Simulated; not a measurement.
# TiS2 (P-3m1): settings compared, part 2 of 2

The steps go on from the part before.

## Step 6: Single point, PBEsol, 19.14 Å³/atom

File input.yaml:

```yaml
crystal:
  lattice:
    - [3.412, 0.0, 0.0]
    - [-1.706, 2.9548786777, 0.0]
    - [0.0, 0.0, 5.695]
  atoms:
    - { symbol: Ti, position: [0.0, 0.0, 0.0] }
    - { symbol: S, position: [0.6666666667, 0.3333333333, 0.75] }
    - { symbol: S, position: [0.3333333333, 0.6666666667, 0.25] }
kpoints:
  mp_grid: { grid: [9, 9, 5] }
scf:
  occupations: { method: fermi_dirac, width: 0.05 }
hamiltonian:
  xc: pbesol
  pseudopotentials: { kind: all_electron, lapw: { basis_error: 0.001 } }
output:
  forces: true
  stress: true
  eigenvalues: true
```

Potentials or basis: all-electron LAPW, scalar-relativistic.

The run is started by

```bash
dft run input.yaml --threads 2 --pin off --max-ram 8192MiB --backend cpu --events-out ev --progress --plain --runs-dir out
```

Wall time 7.3 s (2 threads of AMD EPYC 7R13 (Zen 3), shared host); peak memory 0.4 GiB.

It converged, with:

```
Free energy            : -44902.6445 eV
Pressure               : -3.6 GPa
Largest force          : 0.273 eV/Å
Band gap on the k mesh : none (metal or under the smearing width)
```

## Step 7: Single point, PBEsol, 19.52 Å³/atom (volume scaled by 1.02)

Edit input.yaml of step 6 so:

```diff
@@ -2,5 +2,5 @@
   lattice:
-    - [3.412, 0.0, 0.0]
-    - [-1.706, 2.9548786777, 0.0]
-    - [0.0, 0.0, 5.695]
+    - [3.434596685, 0.0, 0.0]
+    - [-1.7172983425, 2.974447981, 0.0]
+    - [0.0, 0.0, 5.7327163309]
   atoms:
```

The run is started by

```bash
dft run input.yaml --threads 2 --pin off --max-ram 8192MiB --backend cpu --events-out ev --progress --plain --runs-dir out
```

Run time: 7.7 s. Hardware: 2 threads of AMD EPYC 7R13 (Zen 3), shared host; peak memory 0.4 GiB.

The run converged. Its results:

- Free energy: -44902.6127 eV
- Pressure: -5.3 GPa
- Largest force: 0.482 eV/Å
- Band gap on the k mesh: none (metal or under the smearing width)

Caveat: this functional lacks dispersion, which binds the layers, so the pressure and a relaxed spacing across them are unreliable.

## Step 8: Single point, PBEsol, 19.90 Å³/atom (volume scaled by 1.04)

Edit input.yaml of step 7 so:

```diff
@@ -2,5 +2,5 @@
   lattice:
-    - [3.434596685, 0.0, 0.0]
-    - [-1.7172983425, 2.974447981, 0.0]
-    - [0.0, 0.0, 5.7327163309]
+    - [3.4568998858, 0.0, 0.0]
+    - [-1.7284499429, 2.9937631195, 0.0]
+    - [0.0, 0.0, 5.7699428048]
   atoms:
```

The run is started by

```bash
dft run input.yaml --threads 2 --pin off --max-ram 8192MiB --backend cpu --events-out ev --progress --plain --runs-dir out
```

It took 7.6 s on 2 threads of AMD EPYC 7R13 (Zen 3), shared host; peak memory 0.4 GiB.

The run converged. Its results:

```
Free energy            : -44902.5693 eV
Pressure               : -6.8 GPa
Largest force          : 0.676 eV/Å
Band gap on the k mesh : none (metal or under the smearing width)
```

Caveat: this functional lacks dispersion, which binds the layers, so the pressure and a relaxed spacing across them are unreliable.

## Step 9: Single point, PBEsol, 20.29 Å³/atom (volume scaled by 1.06)

Edit input.yaml of step 8 so:

```diff
@@ -2,5 +2,5 @@
   lattice:
-    - [3.4568998858, 0.0, 0.0]
-    - [-1.7284499429, 2.9937631195, 0.0]
-    - [0.0, 0.0, 5.7699428048]
+    - [3.4789189501, 0.0, 0.0]
+    - [-1.7394594751, 3.0128321885, 0.0]
+    - [0.0, 0.0, 5.8066950237]
   atoms:
```

Potentials or basis: all-electron LAPW, scalar-relativistic.

The run is started by

```bash
dft run input.yaml --threads 2 --pin off --max-ram 8192MiB --backend cpu --events-out ev --progress --plain --runs-dir out
```

It took 7 s on 2 threads of AMD EPYC 7R13 (Zen 3), shared host; peak memory 0.41 GiB.

It converged, with:

| Property | Result |
| --- | --- |
| Free energy | -44902.5155 eV |
| Pressure | -8.2 GPa |
| Largest force | 0.856 eV/Å |
| Band gap on the k mesh | none (metal or under the smearing width) |

Caveat: this functional lacks dispersion, which binds the layers, so the pressure and a relaxed spacing across them are unreliable.

## Step 10: Single point, LDA, 17.99 Å³/atom (volume scaled by 0.94)

File input.yaml:

```yaml
crystal:
  lattice:
    - [3.3423478029, 0.0, 0.0]
    - [-1.6711739015, 2.8945581056, 0.0]
    - [0.0, 0.0, 5.5787428891]
  atoms:
    - { symbol: Ti, position: [0.0, 0.0, 0.0] }
    - { symbol: S, position: [0.6666666667, 0.3333333333, 0.75] }
    - { symbol: S, position: [0.3333333333, 0.6666666667, 0.25] }
kpoints:
  mp_grid: { grid: [9, 9, 5] }
scf:
  occupations: { method: fermi_dirac, width: 0.05 }
hamiltonian:
  xc: lda
  pseudopotentials: { kind: all_electron, lapw: { basis_error: 0.002 } }
output:
  forces: true
  stress: true
  eigenvalues: true
```

The run is started by

```bash
dft run input.yaml --threads 2 --pin off --max-ram 8192MiB --backend cpu --events-out ev --progress --plain --runs-dir out
```

Wall time 6.5 s (2 threads of AMD EPYC 7R43 (Zen 3), shared host); peak memory 0.38 GiB.

The run converged. Its results:

```yaml
Free_energy: -44848.6297 eV
Pressure: -0.2 GPa
Largest_force: 0.283 eV/Å
Band_gap_on_the_k_mesh: none (metal or under the smearing width)
```

## Step 11: Single point, LDA, 18.37 Å³/atom (volume scaled by 0.96)

Edit input.yaml of step 10 so:

```diff
@@ -2,5 +2,5 @@
   lattice:
-    - [3.3423478029, 0.0, 0.0]
-    - [-1.6711739015, 2.8945581056, 0.0]
-    - [0.0, 0.0, 5.5787428891]
+    - [3.365886239, 0.0, 0.0]
+    - [-1.6829431195, 2.9149429893, 0.0]
+    - [0.0, 0.0, 5.6180311053]
   atoms:
```

The run is started by

```bash
dft run input.yaml --threads 2 --pin off --max-ram 8192MiB --backend cpu --events-out ev --progress --plain --runs-dir out
```

Run time: 7 s. Hardware: 2 threads of AMD EPYC 7R43 (Zen 3), shared host; peak memory 0.37 GiB.

It converged, with:

```
Free energy            : -44848.6198 eV
Pressure               : -2.5 GPa
Largest force          : 0.028 eV/Å
Band gap on the k mesh : none (metal or under the smearing width)
```

## Step 12: Single point, LDA, 18.76 Å³/atom (volume scaled by 0.98)

Edit input.yaml of step 11 so:

```diff
@@ -2,5 +2,5 @@
   lattice:
-    - [3.365886239, 0.0, 0.0]
-    - [-1.6829431195, 2.9149429893, 0.0]
-    - [0.0, 0.0, 5.6180311053]
+    - [3.3890999812, 0.0, 0.0]
+    - [-1.6945499906, 2.9350466796, 0.0]
+    - [0.0, 0.0, 5.6567773718]
   atoms:
```

Potentials or basis: all-electron LAPW, scalar-relativistic.

The run is started by

```bash
dft run input.yaml --threads 2 --pin off --max-ram 8192MiB --backend cpu --events-out ev --progress --plain --runs-dir out
```

It took 6.4 s on 2 threads of AMD EPYC 7R43 (Zen 3), shared host; peak memory 0.37 GiB.

The run converged. Its results:

```
Free energy            : -44848.5947 eV
Pressure               : -4.5 GPa
Largest force          : 0.208 eV/Å
Band gap on the k mesh : none (metal or under the smearing width)
```

## Step 13: Single point, LDA, 19.14 Å³/atom

Edit input.yaml of step 12 so:

```diff
@@ -2,5 +2,5 @@
   lattice:
-    - [3.3890999812, 0.0, 0.0]
-    - [-1.6945499906, 2.9350466796, 0.0]
-    - [0.0, 0.0, 5.6567773718]
+    - [3.412, 0.0, 0.0]
+    - [-1.706, 2.9548786777, 0.0]
+    - [0.0, 0.0, 5.695]
   atoms:
```

The run is started by

```bash
dft run input.yaml --threads 2 --pin off --max-ram 8192MiB --backend cpu --events-out ev --progress --plain --runs-dir out
```

Run time: 7.1 s. Hardware: 2 threads of AMD EPYC 7R43 (Zen 3), shared host; peak memory 0.38 GiB.

Results (log left out):

| Item | Value |
| --- | --- |
| Free energy | -44848.5560 eV |
| Pressure | -6.3 GPa |
| Largest force | 0.428 eV/Å |
| Band gap on the k mesh | none (metal or under the smearing width) |

## Step 14: Single point, LDA, 19.52 Å³/atom (volume scaled by 1.02)

Edit input.yaml of step 13 so:

```diff
@@ -2,5 +2,5 @@
   lattice:
-    - [3.412, 0.0, 0.0]
-    - [-1.706, 2.9548786777, 0.0]
-    - [0.0, 0.0, 5.695]
+    - [3.434596685, 0.0, 0.0]
+    - [-1.7172983425, 2.974447981, 0.0]
+    - [0.0, 0.0, 5.7327163309]
   atoms:
```

The run is started by

```bash
dft run input.yaml --threads 2 --pin off --max-ram 8192MiB --backend cpu --events-out ev --progress --plain --runs-dir out
```

Run time: 7.9 s. Hardware: 2 threads of AMD EPYC 7R43 (Zen 3), shared host; peak memory 0.38 GiB.

It converged, with:

| Item | Value |
| --- | --- |
| Free energy | -44848.5051 eV |
| Pressure | -7.9 GPa |
| Largest force | 0.631 eV/Å |
| Band gap on the k mesh | none (metal or under the smearing width) |

## Step 15: Single point, LDA, 19.90 Å³/atom (volume scaled by 1.04)

Edit input.yaml of step 14 so:

```diff
@@ -2,5 +2,5 @@
   lattice:
-    - [3.434596685, 0.0, 0.0]
-    - [-1.7172983425, 2.974447981, 0.0]
-    - [0.0, 0.0, 5.7327163309]
+    - [3.4568998858, 0.0, 0.0]
+    - [-1.7284499429, 2.9937631195, 0.0]
+    - [0.0, 0.0, 5.7699428048]
   atoms:
```

Potentials or basis: all-electron LAPW, scalar-relativistic.

The run is started by

```bash
dft run input.yaml --threads 2 --pin off --max-ram 8192MiB --backend cpu --events-out ev --progress --plain --runs-dir out
```

Wall time 7 s (2 threads of AMD EPYC 7R43 (Zen 3), shared host); peak memory 0.38 GiB.

It converged, with:

| Quantity | Value |
| --- | --- |
| Free energy | -44848.4432 eV |
| Pressure | -9.3 GPa |
| Largest force | 0.820 eV/Å |
| Band gap on the k mesh | none (metal or under the smearing width) |

## Step 16: Single point, LDA, 20.29 Å³/atom (volume scaled by 1.06)

Edit input.yaml of step 15 so:

```diff
@@ -2,5 +2,5 @@
   lattice:
-    - [3.4568998858, 0.0, 0.0]
-    - [-1.7284499429, 2.9937631195, 0.0]
-    - [0.0, 0.0, 5.7699428048]
+    - [3.4789189501, 0.0, 0.0]
+    - [-1.7394594751, 3.0128321885, 0.0]
+    - [0.0, 0.0, 5.8066950237]
   atoms:
```

The run is started by

```bash
dft run input.yaml --threads 2 --pin off --max-ram 8192MiB --backend cpu --events-out ev --progress --plain --runs-dir out
```

Run time: 6.6 s. Hardware: 2 threads of AMD EPYC 7R43 (Zen 3), shared host; peak memory 0.38 GiB.

The run converged. Its results:

| Item | Value |
| --- | --- |
| Free energy | -44848.3715 eV |
| Pressure | -10.6 GPa |
| Largest force | 0.996 eV/Å |
| Band gap on the k mesh | none (metal or under the smearing width) |

## Step 17: Equation of state, LDA

No new run: the results of the series are fitted here.

Results:

```yaml
Equilibrium_volume: "17.95 Å³/atom (rough: see the caveat)"
Bulk_modulus_at_fixed_shape_and_positions: 112 GPa (rough)
```

Energy against volume, from the lowest point:
| volume (Å³/atom) | energy (meV/atom) |
| --- | --- |
| 17.991 | 0.00 |
| 18.374 | 3.31 |
| 18.756 | 11.66 |
| 19.139 | 24.55 |
| 19.522 | 41.52 |
| 19.905 | 62.15 |
| 20.287 | 86.06 |

Caveat: the minimum lies near or beyond the end of the volumes run; the cell was scaled at fixed shape and fractional positions, which overstates the stiffness of a crystal with free parameters, most of all of layers and chains.

## Step 18: For comparison

An earlier run on the cell as given: functional PBEsol; potentials or basis all-electron LAPW, scalar-relativistic; cutoff 250 eV (chosen from the basis error); basis error allowed 0.001 eV/atom; k mesh 9 × 9 × 5; occupations fermi-dirac, width 0.05 eV; no spin polarisation.

- Pressure: -3.6 GPa
- Largest force: 0.273 eV/Å
- Band gap on the k mesh: none (metal or under the smearing width)
- Loewdin charges: Ti +0.79; S -0.32 e

## Step 19: The runs side by side

```csv
task,level,cutoff (eV),basis error allowed,pressure (GPa),largest force (eV/Å)
band structure,PBEsol,230,0.002 eV/atom,-3.6,0.27
equation of state,LDA,-,0.002 eV/atom,-,-
single point,PBEsol,250,0.001 eV/atom,-3.6,0.27
```

Alike in all rows: potentials or basis all-electron LAPW, scalar-relativistic; no spin polarisation; cell as given; k mesh 9 × 9 × 5; smearing fermi-dirac 0.05 eV.

Caveats: the minimum lies near or beyond the end of the volumes run (some runs); the cell was scaled at fixed shape and fractional positions, which overstates the stiffness of a crystal with free parameters, most of all of layers and chains (some runs).

Compare energies only between runs with the same functional and basis.
